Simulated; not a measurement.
# ZnSe: the cost of one run

Computed with an electronic-structure code (DFT PBE+D3(BJ), scalar-relativistic, plane waves, PAW, unless a step's input says otherwise).

7 further runs of the same task are left out: 7 set aside as unsound or not needed.

## Step 1: The system as given

Symmetry: P4/nmm, No. 129, tetragonal system. Conventional cell: a = 4.069 Å, b = 4.069 Å, c = 5.209 Å, α = 90.00°, β = 90.00°, γ = 90.00°. Zn (site symmetry -4m2) is surrounded by 4 Se at 2.52 Å and 4 Zn at 2.88 Å. Se (site symmetry 4mm) is surrounded by 4 Zn at 2.52 Å.

As a file:

```xyz
4
Lattice="4.0689 0.0000 0.0000 0.0000 4.0689 0.0000 0.0000 0.0000 5.2092" Properties=species:S:1:pos:R:3 pbc="T T T"
Zn    0.0000    0.0000    0.0000
Zn    2.0345    2.0345    0.0000
Se    0.0000    2.0345    1.4802
Se    2.0345    0.0000    3.7290
```

It goes back to an entry of the Materials Project, which need not be the stable form.

This cell was relaxed beforehand with the same method: volume 21.56 Å³/atom, gap on the mesh 1.56 eV.

## Step 2: The scan

The energy is mapped over two normal modes frozen in (zone-centre modes of the cell shown, which folds in the wave vector (1/2, 1/2, 0) of the primitive cell).

The axes are (1) amplitude of mode 8 (109 cm⁻¹), largest displacement: 11 values from −0.145 Å; (2) amplitude of mode 11 (122 cm⁻¹), largest displacement: 11 values from −0.138 Å.

Nothing else is relaxed (the cell and all other modes fixed). Energies count from the relaxed high-symmetry cell. Points are written as (first, second).

The modes come from a phonon run on the reference cell, made beforehand.

The patterns, per unit of each coordinate (Å):

```tsv
atom	x1	y1	z1	x2	y2	z2
Zn1	-0.293	0.956	0.000	-0.523	0.000	0.000
Zn2	0.293	-0.956	0.000	0.523	0.000	0.000
Zn3	0.956	-0.293	0.000	0.000	0.523	0.000
Zn4	-0.956	0.293	0.000	0.000	-0.523	0.000
Se5	0.000	0.000	0.000	0.000	0.000	0.000
Se6	0.000	0.000	0.000	0.000	0.000	0.000
Se7	0.000	0.000	0.000	0.000	0.000	1.000
Se8	0.000	0.000	0.000	0.000	0.000	-1.000
```

## Step 3: Grid point (−0.145 Å, 0.000 Å)

File input.yaml:

```yaml
crystal:
  lattice:
    - [0.0, 0.0, -5.2092371215]
    - [4.0689269174, 4.0689269174, 0.0]
    - [4.0689269174, -4.0689269174, 0.0]
  atoms:
    - { symbol: Zn, position: [0.0, -0.011814279, 0.0222571923] }
    - { symbol: Zn, position: [0.0, 0.511814279, 0.4777428077] }
    - { symbol: Zn, position: [0.0, 0.488185721, -0.0222571923] }
    - { symbol: Zn, position: [0.0, 0.011814279, 0.5222571923] }
    - { symbol: Se, position: [0.7158531493, 0.25, 0.75] }
    - { symbol: Se, position: [0.7158531493, 0.75, 0.25] }
    - { symbol: Se, position: [0.2841468507, 0.25, 0.25] }
    - { symbol: Se, position: [0.2841468507, 0.75, 0.75] }
basis:
  ecutwfc: 520.0
kpoints:
  mp_grid: { grid: [6, 6, 6] }
hamiltonian:
  xc: pbe
  pseudopotentials: { kind: paw, paw: { folder: soft_1 } }
  dispersion: d3bj
scf:
  occupations: { method: gaussian, width: 0.05 }
output:
  forces: true
  stress: true
  eigenvalues: true
```

Launch:

```console
$ dft run input.yaml --threads 4 --pin off --max-ram 8192MiB --backend cpu --events-out ev --progress --plain --runs-dir out
```

What time and memory should one allow on 4 threads of AMD EPYC 9R45 (Zen 5), shared host?

About 7.2 s, with a peak of 1.1 GiB.
